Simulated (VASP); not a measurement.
The system is ZrSnTe.

```
Te Sn Zr
1.0
     4.09708    0.00000    0.00000
     0.00000    4.09708    0.00000
     0.00000    0.00000    8.78584
Te Sn Zr
2 2 2
Cartesian
  0.0000 2.0485 3.3438
  2.0485 0.0000 5.4421
  2.0485 2.0485 0.0000
  0.0000 0.0000 0.0000
  0.0000 2.0485 6.4702
  2.0485 0.0000 2.3156
```

The cell comes from a database or a generator and needn't be the stable form of this composition.

| Property | Result |
| --- | --- |
| Program | VASP 6.6.1 |
| Task | relaxation of cell and atoms |
| Functional | LDA |
| Potentials or basis | VASP PAW LDA potentials, release 64 (Te, Sn_d, Zr_sv) |
| Cutoff | 600 eV |
| k mesh | 5 × 5 × 3 |
| Occupations | fermi-dirac, width 0.05 eV |
| Spin | no spin polarisation |

At the start: pressure -5.1 GPa; volume 24.58 Å³/atom.

**Question.** Where does the relaxation end?

**Answer.** Over 8 steps the energy falls by 24.6 meV/atom and the volume is 23.18 Å³/atom (-5.7 %); space group P4/nmm (No. 129, to 0.05 Å).

The path:
```tsv
step	energy change (eV)	largest force (eV/Å)	pressure (GPa)	volume (Å³)
1	0.0000	0.0869	-5.10	147.48
2	-0.0034	0.1850	6.29	131.39
3	-0.1439	0.1366	-0.04	139.03
4	-0.1439	0.1374	0.08	138.87
5	-0.1463	0.0885	0.08	138.83
6	-0.1472	0.0331	0.08	138.80
7	-0.1472	0.0296	0.08	138.80
8	-0.1474	0.0073	-0.11	139.06
```

Final structure:
```yaml
crystal:
  lattice:
    - [4.01467, 0.00000, 0.00000]
    - [0.00000, 4.01467, 0.00000]
    - [0.00000, 0.00000, 8.62791]
  atoms:
    - { symbol: Te, position: [0.00000, 0.50000, 0.38261] }
    - { symbol: Te, position: [0.50000, 0.00000, 0.61739] }
    - { symbol: Sn, position: [0.50000, 0.50000, 0.00000] }
    - { symbol: Sn, position: [0.00000, 0.00000, 0.00000] }
    - { symbol: Zr, position: [0.00000, 0.50000, 0.73497] }
    - { symbol: Zr, position: [0.50000, 0.00000, 0.26503] }
```

Cost: the LDA cell relaxation behind this (6 atoms in its input) took 6.5 min (wall time) on one MPI rank of Intel Xeon Platinum 8488C (Sapphire Rapids). Command: `mpirun -np 1 vasp_std > vasp.out`. The host was shared, so the time is rough.
